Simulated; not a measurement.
Co on a Na site in NaH

Method: DFT PBE, scalar-relativistic, plane waves, PAW. (420 eV cutoff, 2×2×2 k-mesh, shifted by half a step, Gaussian smearing of 0.01 eV, collinear spin)

Host crystal, relaxed:

```cif
data_structure
_symmetry_space_group_name_H-M 'P 1'
_symmetry_Int_Tables_number 1
_cell_length_a 3.4160
_cell_length_b 3.4160
_cell_length_c 3.4160
_cell_angle_alpha 60.000
_cell_angle_beta 60.000
_cell_angle_gamma 60.000
_cell_volume 28.19
loop_
_atom_site_label
_atom_site_type_symbol
_atom_site_fract_x
_atom_site_fract_y
_atom_site_fract_z
_atom_site_occupancy
Na1 Na 0.00000 0.00000 0.00000 1
H1 H 0.50000 0.50000 0.50000 1
```

Supercell of 32 atoms, rows in host cell vectors: 3 -1 -1; -1 3 -1; -1 -1 3. Atoms relax at the host's cell, keeping the symmetry that the supercell leaves at the site. The cell is small, so energies carry finite-size errors of tenths of an eV. The host's Kohn–Sham gap is 3.76 eV. Atoms are taken from and returned to the elements' standard states. Charged cells are corrected for image charges with the computed static dielectric tensor (mean 10.1) and aligned with the host's potential at far atoms (alignment terms reach 0.07 eV; the program doubts the alignment in some charges, where it is up to 0.02 eV). No band-filling term is added, and the Fermi level counts from the host's valence band top.

Defect: Co on a Na site set at (0.000, 0.000, 0.000) of the host cell. In charges +1, 0, -1 some atom moved by up to 0.8 Å, so the relaxed defect can differ in kind from the start. Before relaxation its nearest neighbours are 6 H at 2.42 Å.

| charge | E_f at the valence band top (eV) | over the neutral state (eV) | moment (μB) | largest move (Å) | atoms near the site |
| --- | --- | --- | --- | --- | --- |
| +1 | -0.63 | -2.63 | 1.00 | 0.76 | 6 H at 1.66 Å |
| 0 | 1.99 | 0.00 | 2.00 | 0.56 | 6 H at 1.85 Å |
| -1 | 5.85 | 3.86 | 1.00 | 0.63 | 6 H at 1.78 Å |

Among the charges computed the stable one is +1 at the valence band top, changing to 0 at 2.63 eV. In charge +1, -1 the cell has partly filled bands: a level of the defect may be part filled, the carrier may sit in the host's bands, or levels may cross between the k points, so transitions that involve it are doubtful.

Timing: 7 of the runs behind this took 2.2 to 45 s of wall time each (median 24 s), on 1 to 4 threads of Arm Neoverse V2 (where recorded). For example: PBE single point, 2.5 s on 4 threads; PBE relaxation (3 runs), 24 to 26 s each on 4 threads. The times give a sense of scale, and aren't a controlled comparison. Some machines were shared, so the times are rough. The program was a development build.
